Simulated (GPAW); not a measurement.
# Ti2CN (R-3m) in GPAW: band structure with LDA

Aim: the band structure of Ti2CN with LDA.

Everything below comes from runs of GPAW 26.7.0. Logs are shortened: lines on timing, memory, paths and dates and some standing lists are left out, and cuts for length are marked. The log counts tension as positive stress, the text compression.

## Step 1: Starting point

Symmetry: R-3m, No. 166, trigonal system. The conventional cell has a = 3.027 Å, b = 3.027 Å, c = 14.867 Å, α = 90.00°, β = 90.00°, γ = 120.00°. Ti (site symmetry 3m) is surrounded by 3 C at 2.14 Å and 3 N at 2.15 Å. N (site symmetry -3m) is surrounded by 6 Ti at 2.15 Å. C (site symmetry -3m) has 6 Ti at 2.14 Å as nearest neighbours.

The cell comes from a database or a generator and needn't be the stable form of this composition.

## Step 2: Band structure, LDA

File run.py:

```python
from ase import Atoms
from ase.dft.bandgap import bandgap
from ase.io import write
from ase.units import GPa
from gpaw import GPAW, PW

atoms = Atoms(['Ti', 'Ti', 'N', 'C'],
              cell=[[1.5136240179, 0.8738912342, 4.9555283065],
                    [-1.5136240179, 0.8738912342, 4.9555283065],
                    [0.0, -1.7477824684, 4.9555283065]],
              scaled_positions=[[0.25076658, 0.25076658, 0.25076658],
                                [0.74923342, 0.74923342, 0.74923342],
                                [0.5, 0.5, 0.5],
                                [0.0, 0.0, 0.0]],
              pbc=True)

calc = GPAW(mode=PW(800),
            xc='LDA',
            kpts={'size': (7, 7, 7), 'gamma': True},
            occupations={'name': 'fermi-dirac', 'width': 0.05},
            nbands=32,
            convergence={'density': 1e-05, 'energy': 1e-05},
            maxiter=150,
            txt='gpaw.txt')
atoms.calc = calc
energy = atoms.get_potential_energy()
forces = atoms.get_forces()
stress = atoms.get_stress()
calc.write('gs.gpw')
write('result.traj', atoms)
print(f'Energy: {energy:.6f} eV')
print('Forces (eV/A):')
print(forces.round(4))
print('Stress (GPa):', (stress / GPa).round(3))
print('Fermi level:', round(calc.get_fermi_level(), 4), 'eV')
print(f'Gap: {bandgap(calc)[0]:.4f} eV, direct: {bandgap(calc, direct=True)[0]:.4f} eV')

path = atoms.cell.bandpath('GLB1,BZGX,QFP1Z,LP', npoints=80, eps=1e-4)
bs_calc = calc.fixed_density(kpts=path, symmetry='off', nbands=45,
                             convergence={'bands': 'CBM+6.0', 'eigenstates': 1e-6}, txt='bands.txt')
bs = bs_calc.band_structure()
bs.write('bs.json')
print(f'Gap on the path: {bandgap(bs_calc)[0]:.4f} eV')
```

Potentials or basis: the program's PAW data sets (release 1.2.1) made for this functional, pw.

On the command line:

```
OMP_NUM_THREADS=1 python run.py
```

gpaw.txt:

```text
__  _  _
 | _ |_)|_||  |
 |__||  | ||/\| - 26.7.0

Input parameters:
  mode=PW(ecut=800.0),
  convergence={'density': 1e-05, 'energy': 1e-05},
  kpts=MonkhorstPack(size=(7, 7, 7), gamma=True),
  maxiter=150,
  nbands=32,
  occupations=Occupations(name='fermi-dirac', width=0.05),
  xc=XC(name='LDA')

Diagonalizing LCAO Hamiltonian
Converting LCAO to pw mode

       Ti

       N

       Ti

       C

Atoms  # Å, Bohr magnetons
|   | symbol |         x |         y |         z |    initial magnetic moments |
|---|--------|-----------|-----------|-----------|-----------------------------|
| 0 |     Ti |  0.000000 |  0.000000 |  3.728043 | ( 0.0000,  0.0000,  0.0000) |
| 1 |     Ti | -0.000000 | -0.000000 | 11.138542 | ( 0.0000,  0.0000,  0.0000) |
| 2 |      N |  0.000000 |  0.000000 |  7.433292 | ( 0.0000,  0.0000,  0.0000) |
| 3 |      C |  0.000000 |  0.000000 |  0.000000 | ( 0.0000,  0.0000,  0.0000) |

Unit cell  # Å
| periodic |         x |         y |        z |  lengths |    angles |
|----------|-----------|-----------|----------|----------|-----------|
|      yes |  1.513624 |  0.873891 | 4.955528 | 5.254713 | 33.482589 |
|      yes | -1.513624 |  0.873891 | 4.955528 | 5.254713 | 33.482589 |
|      yes |  0.000000 | -1.747782 | 4.955528 | 5.254713 | 33.482589 |

Number of symmetries: 12
Symmetry operations  # r_c * U_cc + t_c -> r_c
|    | kind |            matrix            |
|----|------|------------------------------|
|  0 |  E   |  1, 0, 0,  0, 1, 0,  0, 0, 1 |
|  1 |  σ   |  1, 0, 0,  0, 0, 1,  0, 1, 0 |
|  2 |  σ   |  0, 1, 0,  1, 0, 0,  0, 0, 1 |
|  3 |  C3  |  0, 1, 0,  0, 0, 1,  1, 0, 0 |
|  4 |  C3  |  0, 0, 1,  1, 0, 0,  0, 1, 0 |
|  5 |  σ   |  0, 0, 1,  0, 1, 0,  1, 0, 0 |
|  6 |  C2  |  0, 0,-1,  0,-1, 0, -1, 0, 0 |
|  7 |  S6  |  0, 0,-1, -1, 0, 0,  0,-1, 0 |
|  8 |  S6  |  0,-1, 0,  0, 0,-1, -1, 0, 0 |
|  9 |  C2  |  0,-1, 0, -1, 0, 0,  0, 0,-1 |
| 10 |  C2  | -1, 0, 0,  0, 0,-1,  0,-1, 0 |
| 11 |  i   | -1, 0, 0,  0,-1, 0,  0, 0,-1 |

BZ-sampling:
  Number of BZ points: 343
  Number of IBZ points: 44

  Monkhorst-Pack size: [7, 7, 7]
  Monkhorst-Pack shift: [0, 0, 0]

K-points  # in reciprocal-cell coordinates
|     |                                coordinates |     weight |
|-----|--------------------------------------------|------------|
|   0 | (  0.00000000,   0.00000000,   0.00000000) | 0.00291545 |
|   1 | (  0.14285714,   0.00000000,  -0.14285714) | 0.01749271 |
|   2 | (  0.14285714,   0.00000000,   0.00000000) | 0.01749271 |
|   3 | (  0.14285714,   0.14285714,  -0.14285714) | 0.01749271 |
|   4 | (  0.14285714,   0.14285714,   0.00000000) | 0.01749271 |
|   5 | (  0.14285714,   0.14285714,   0.14285714) | 0.00583090 |
|   6 | (  0.28571429,  -0.14285714,  -0.14285714) | 0.01749271 |
|   7 | (  0.28571429,   0.00000000,  -0.28571429) | 0.01749271 |
|   8 | (  0.28571429,   0.00000000,  -0.14285714) | 0.03498542 |
|   9 | (  0.28571429,   0.00000000,   0.00000000) | 0.01749271 |
| ... |                                            |            |
|  43 | (  0.42857143,   0.42857143,   0.42857143) | 0.00583090 |

Plane wave coefficients: 2035
Cutoff: 800.0 eV

Spin-components: 1 (collinear spins)
Bands:           32
Projectors:      22
Spin-degeneracy: 2
Datatype:        complex128

Parallelization:
  kpt:    1
  domain: 1
  band:   1

Density:
  Valence electrons: 33.0
  Components: 1
  Grid points: [35 35 35]
  Charge: 0.0  # |e|

Potential:
  Grid points: [35 35 35]

species:
  Ti:
    name:    Titanium
    Z:       22.0
    valence: 12
    core:    10
    charge:  0.0  # [|e|]
    compensation charges:
      type: gauss
      rc: 0.38  # [Å]
      lmax: 2
    cutoffs:
      filter: 2.23  # [Å]
      core: 1.02  # [Å]
    projectors
    | kind |    occ | energy [eV] | rcut [Å] |
    |------|--------|-------------|----------|
    |   3s |  2.000 |     -62.257 |    1.270 |
    |   4s |  2.000 |      -4.593 |    1.270 |
    |   3p |  6.000 |     -38.791 |    1.058 |
    |   4p |  0.000 |      -1.536 |    1.058 |
    |   3d |  2.000 |      -4.463 |    1.058 |
    |    d |        |      22.748 |    1.058 |

    Using partial waves for Ti as LCAO basis

  N:
    name:    Nitrogen
    Z:       7.0
    valence: 5
    core:    2
    charge:  0.0  # [|e|]
    compensation charges:
      type: gauss
      rc: 0.18  # [Å]
      lmax: 2
    cutoffs:
      filter: 1.11  # [Å]
      core: 0.96  # [Å]
    projectors
    | kind |    occ | energy [eV] | rcut [Å] |
    |------|--------|-------------|----------|
    |   2s |  2.000 |     -18.420 |    0.603 |
    |   2p |  3.000 |      -7.237 |    0.529 |
    |    s |        |       8.791 |    0.603 |
    |    p |        |      19.974 |    0.529 |
    |    d |        |       0.000 |    0.577 |

    Using partial waves for N as LCAO basis

  C:
    name:    Carbon
    Z:       6.0
    valence: 4
    core:    2
    charge:  0.0  # [|e|]
    compensation charges:
      type: gauss
      rc: 0.20  # [Å]
      lmax: 2
    cutoffs:
      filter: 1.14  # [Å]
      core: 1.14  # [Å]
    projectors
    | kind |    occ | energy [eV] | rcut [Å] |
    |------|--------|-------------|----------|
    |   2s |  2.000 |     -13.639 |    0.635 |
    |   2p |  2.000 |      -5.414 |    0.635 |
    |    s |        |      13.573 |    0.635 |
    |    p |        |      21.797 |    0.635 |
    |    d |        |       0.000 |    0.635 |

    Using partial waves for C as LCAO basis

Reference energy: -48837.575100  # eV

eigensolver:
  PPCG
  Converge bands: occupied
  niter=2

density mixing:
  MSR1-Mixer
  Pratt-step length: 0.05
  Maximum mixing coefficient: 0.75
  Old densities: 10
  SVD Regularization: 0.005
  Good broyden scale: 1.0
  Trust region scale: 1.0
  Backstep threshold: 4.0
  History deletion threshold: 6.0
  Fourier metric: weight=20.0, sigma=0.015

occupation numbers:
  Fermi-Dirac:
    width: 0.0500  # eV

poisson solver:
  ecut: 6400.0  # eV

xc functional:
  name: None

convergence criteria:
[... 6 lines left out ...]
|iter     | |      energy | eigst |  dens |
|---------|-|-------------|-------|-------|
|iter:   1| |  -45.084432 | +0.11 |       |
|iter:   2| |  -43.349040 | -2.06 | -0.82 |
|iter:   3| |  -40.289157 | -0.97 | -0.90 |
|iter:   4| |  -40.202872 | -2.41 | -1.56 |
|iter:   5| |  -40.214934 | -3.23 | -1.82 |
|iter:   6| |  -40.210489 | -3.73 | -2.34 |
|iter:   7| |  -40.209666 | -4.55 | -2.78 |
|iter:   8| |  -40.209672 | -5.82 | -3.36 |
|iter:   9| |  -40.209675c| -6.54 | -3.72 |
|iter:  10| |  -40.209676c| -8.15c| -4.63 |
|iter:  11| |  -40.209676c| -8.15c| -5.21c|

Converged in 11 steps
Energy contributions relative to reference atoms: (reference = -48837.575100)

Energy contributions:
  Kinetic:          30.724400
  Coulomb:         -33.730160
  Zero:              0.191516
  External:          0.000000
  Xc:              -37.390822
  Entropy:          -0.009218
  Spinorbit:         0.000000
  ----------------------------
  Free energy:     -40.214285
  Extrapolated:    -40.209676

dipole moment: (-0.000000, -0.000000, -29.507380)  # |e|*Ang

Fermi level: 11.001
Eigenvalues  # (at kpt = [0.000, 0.000, 0.000])
| band index |      eig [eV] | occ [0-2] |
|------------|---------------|-----------|
|          0 |       -45.728 |     2.000 |
|        ... |               |           |
|         11 |         6.620 |     2.000 |
|         12 |         6.620 |     2.000 |
|         13 |        10.628 |     1.999 |
|         14 |        10.817 |     1.951 |
|         15 |        10.817 |     1.951 |
|         16 |        10.872 |     1.859 |
[... 8 lines left out ...]
|         25 |        18.055 |     0.000 |
|         26 |        18.055 |     0.000 |
|        ... |               |           |
|         31 |        26.133 |     0.000 |

No gap
No difference between direct/indirect transitions

Forces  # eV/Ang
|       x |        y |        z |
|---------|----------|----------|
| 0.00000 |  0.00000 | -0.09478 |  # Ti   0
| 0.00000 |  0.00000 |  0.09478 |  # Ti   1
| 0.00000 |  0.00000 | -0.00000 |  # N    2
| 0.00000 | -0.00000 | -0.00000 |  # C    3

Stress tensor  # eV/Ang^3
|        x |         y |         z |
|----------|-----------|-----------|
| 0.078378 |  0.000000 |  0.000000 |
| 0.000000 |  0.078378 | -0.000000 |
| 0.000000 | -0.000000 |  0.078395 |

# Writing to gs.gpw (mode='')
```

Run time: 4.7 min. Hardware: 1 thread of Arm Neoverse V2, shared host; peak memory 0.52 GiB.

Results:

| Item | Value |
| --- | --- |
| Free energy | -40.2143 eV |
| Pressure | -12.6 GPa |
| Largest force | 0.095 eV/Å |
| Band gap along the path | none (metal or under the smearing width) |

Forces in eV/Å, atoms in the order of the input:
```
Ti   0.000  0.000 -0.095
Ti   0.000  0.000  0.095
N    0.000  0.000  0.000
C    0.000  0.000  0.000
```

Levels at the corners of the path, in eV from the Fermi level:
| point | band 14 | band 15 | band 16 | band 17 | band 18 | band 19 |
| --- | --- | --- | --- | --- | --- | --- |
| Γ | -0.37 | -0.18 | -0.18 | -0.13 | -0.11 | -0.11 |
| L | -3.98 | -3.59 | -2.53 | 0.10 | 0.71 | 2.45 |
| B1 | -3.94 | -3.75 | -3.07 | 0.96 | 1.27 | 2.17 |
| B | -3.94 | -3.75 | -3.07 | 0.96 | 1.27 | 2.17 |
| Z | -3.71 | -2.41 | -2.41 | 0.90 | 0.90 | 1.06 |
| Γ | -0.37 | -0.18 | -0.18 | -0.13 | -0.11 | -0.11 |
| X | -4.02 | -3.75 | -3.09 | 0.98 | 1.67 | 1.82 |
| Q | -4.02 | -3.75 | -3.09 | 0.98 | 1.67 | 1.82 |
| F | -3.90 | -2.48 | -1.62 | -1.47 | 2.06 | 2.17 |
| P1 | -3.98 | -2.72 | -1.66 | -1.37 | 1.99 | 2.17 |
| Z | -3.71 | -2.41 | -2.41 | 0.90 | 0.90 | 1.06 |
| L | -3.98 | -3.59 | -2.53 | 0.10 | 0.71 | 2.45 |
| P | -3.98 | -2.72 | -1.66 | -1.37 | 1.99 | 2.17 |

Caveat: the program warned that so skewed a cell can give wrong results.
